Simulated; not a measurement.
## How settings move the results for YSb

```
CELL_PARAMETERS angstrom
0.00000 3.09500 3.09500
3.09500 0.00000 3.09500
3.09500 3.09500 0.00000
ATOMIC_POSITIONS crystal
Y 0.50000 0.50000 0.50000
Sb 0.00000 0.00000 0.00000
```

Atom numbers follow the list: Y1, Sb2.

The cell is COD entry 1537612, as deposited and not checked against the literature; nothing was relaxed. It differs from other determinations.

Spin–orbit coupling is left out, though it moves levels of the heavy atoms by tenths of an eV or more.

The calculation used an electronic-structure code, DFT, PBE, all-electron LAPW, scalar-relativistic.

Settings: a Γ-centred 11×11×11 k mesh, Fermi–Dirac smearing of 0.03 eV, basis error target 1 meV/atom, no spin polarisation. One setting is then changed at a time.

```json
{"basis error target (meV/atom)": "1 (base)", "free energy less the base's (meV/atom)": "0.0", "P (GPa)": "0.41", "cutoff chosen (eV)": "183"}
{"basis error target (meV/atom)": "3", "free energy less the base's (meV/atom)": "0.5", "P (GPa)": "0.41", "cutoff chosen (eV)": "160"}
{"basis error target (meV/atom)": "10", "free energy less the base's (meV/atom)": "?", "P (GPa)": "0.43", "cutoff chosen (eV)": "136"}
{"basis error target (meV/atom)": "30", "free energy less the base's (meV/atom)": "?", "P (GPa)": "0.47", "cutoff chosen (eV)": "115"}
{"basis error target (meV/atom)": "0.1", "free energy less the base's (meV/atom)": "-0.2", "P (GPa)": "0.41", "cutoff chosen (eV)": "234"}
```

Problem. Fill in "free energy less the base's (meV/atom)" for the row "10".

Solution. 2.0.

Problem. Fill in "free energy less the base's (meV/atom)" for the row "30".

Solution. 6.7.

Run times: 5 timed runs behind this (inputs of 2 atoms) took 6 to 24 s of wall time each (median 10 s), on one thread of Arm Neoverse V2. Launch command: `dft run input.yaml --threads 1 --pin off --max-ram 2048MiB --backend cpu --events-out ev --progress --plain --runs-dir out`. The hosts were shared, so the times are rough. The program was a development build.
